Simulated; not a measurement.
Runs of the program on HgF2. The structure is cubic, space group Fm-3m (No. 225). The conventional cell has a = 5.540 Å, b = 5.540 Å, c = 5.540 Å, α = 90.00°, β = 90.00°, γ = 90.00°. Hg (site symmetry m-3m) has 8 F at 2.40 Å as nearest neighbours. F (site symmetry -43m) has 4 Hg at 2.40 Å as nearest neighbours.

| task | level | k mesh | cutoff (eV) | smearing | level | run kind | gap on the mesh (eV) | pressure (GPa) | V0 of scaled cells (Å³/atom) | B0 (GPa) |
| --- | --- | --- | --- | --- | --- | --- | --- | --- | --- | --- |
| equation of state | PBEsol | 8 × 8 × 8 | 420 | fermi-dirac 0.05 eV | - | - | - | - | 14.16 | (a) |
| band structure | r2SCAN | 8 × 8 × 8 | 500 | fixed | r2scan | scf | (b) | (c) | - | - |
| equation of state | LDA | 8 × 8 × 8 | 420 | fermi-dirac 0.05 eV | - | - | - | - | 13.51 | 120 |
| band structure | PBE0 | 6 × 6 × 6 | 420 | fixed | pbe0 | scf | 3.64 | - | - | - |
| band structure | LDA | 8 × 8 × 8 | 420 | fixed | lda | scf | 0.70 | -5.0 | - | - |

Alike in all rows: potentials or basis built-in PAW; no spin polarisation; cell as given.

Fill in the values left out.

(a) 102; (b) 1.50; (c) 0.4.

Caveats: the PAW data sets come from PBE, with cores solved anew for the run's functional, which leaves a small shift of forces and pressure; spin-orbit coupling is left out, which moves the levels of the heavy elements (some runs).

A k mesh can miss the band edges, and the runs leave out spin-orbit coupling on Hg.

Not every run made on this cell is shown here.

Wall-clock times with 3 atoms in the input: LDA band structure, 0.77 s on 2 threads; r2SCAN band structure, 1.6 s on 2 threads; LDA equation of state, 10 s on 2 threads; PBEsol equation of state, 13 s on 2 threads; PBE0 band structure, 31 s on one NVIDIA H100 GPU, with 2 threads. They ran on 2 threads of AMD EPYC 7R13 (Zen 3) or Arm Neoverse N1, plus one NVIDIA H100 GPU for one of the runs. This isn't a like-for-like benchmark. The hosts were shared, and the program was a development build.
